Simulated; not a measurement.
Al2O3 (Cmc2_1), random displacements

Level of theory: DFT LDA, scalar-relativistic, plane waves, PAW. Cutoff 420 eV, Γ-centred 6×6×6 k-points, Gaussian smearing of 0.05 eV. No spin polarisation. Energies are free energies at this smearing, counted from the undisturbed cell; pressure is positive in compression.

The starting cell (relaxed at this level; this form isn't the usual structure):

```xyz
10
Lattice="4.8172 -2.7339 0.0000 4.8172 2.7339 0.0000 0.0000 0.0000 4.8893" Properties=species:S:1:pos:R:3 pbc="T T T"
Al    8.0188   -0.8817    4.5522
Al    1.6155   -0.8817    4.5522
Al    8.0188    0.8817    2.1076
Al    1.6155    0.8817    2.1076
O     4.8172   -1.5347    2.4071
O     7.5047   -0.6542    2.8683
O     2.1297   -0.6542    2.8683
O     7.5047    0.6542    0.4236
O     2.1297    0.6542    0.4236
O     4.8172    1.5347    4.8517
```

The atoms are displaced (Å, in the unstrained cell):

```csv
atom,ux,uy,uz
Al1,-0.086,0.004,-0.077
Al2,-0.017,0.039,-0.101
Al3,0.068,0.067,0.058
Al4,0.059,0.058,-0.023
O5,0.052,-0.059,0.009
O6,0.130,-0.087,0.028
O7,0.061,0.042,0.043
O8,-0.055,0.060,0.063
O9,-0.155,-0.100,0.000
O10,-0.057,-0.025,-0.002
```

Strain (Voigt, engineering shear): (-0.0370, -0.0049, -0.0081, 0.0266, -0.0640, -0.0262).

Problem. What are the energy change, the stress and the forces?

Solution. ΔE = 170.4 meV/atom; stress (xx, yy, zz, yz, xz, xy; compression positive) (17.55, 3.71, 17.21, -0.29, 6.23, 2.91) GPa; gap on the mesh 4.05 eV.
```tsv
atom	Fx (eV/Å)	Fy	Fz
Al1	0.18	-0.17	6.64
Al2	-2.06	-1.91	1.81
Al3	-4.41	-0.75	-0.96
Al4	-0.37	-1.85	-1.49
O5	3.28	1.04	1.07
O6	-0.56	2.67	-4.47
O7	0.85	-0.48	-1.64
O8	0.58	-1.89	-0.99
O9	1.75	3.71	0.10
O10	0.75	-0.36	-0.06
```

Cost: 1 run of about 1.2 core-minutes, on Intel Xeon Processor @ 2.50GHz (Skylake/Cascade Lake) (shared hosts).